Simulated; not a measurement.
# Choice of functional: LuN

```
Lu N
1.0
     0.00000    2.38300    2.38300
     2.38300    0.00000    2.38300
     2.38300    2.38300    0.00000
Lu N
1 1
Cartesian
  0.0000 0.0000 0.0000
  2.3830 2.3830 2.3830
```

Atom numbers follow the list: Lu1, N2.

The cell is COD entry 9008670, as deposited and not checked against the literature; nothing was relaxed.

Spin–orbit coupling is left out, though it moves levels of the heavy atoms by tenths of an eV or more.

One fixed cell is solved with several functionals by LAPW (all electrons), scalar-relativistically. A positive pressure means that the functional wants a larger cell.

Sampling and basis: a Γ-centred 9×9×9 k mesh, Fermi–Dirac smearing of 0.03 eV, basis error target 0.25 meV/atom, no spin polarisation.

Gaps under 0.4 eV may close at points that the mesh misses.

(1) Order the settings by the pressure that they give at this fixed cell, lowest first.
A. PBEsol
B. PBE
C. r²SCAN
D. LDA

Results:

(1) D (-12.03 GPa), A (-6.90 GPa), C (-3.29 GPa), B (-0.42 GPa).

Run times: 4 timed runs behind this (inputs of 2 atoms) took 14 to 20 s of wall time each, on one thread of Arm Neoverse V2 (where recorded). Some hosts were shared, so the times are rough. The program was a development build.
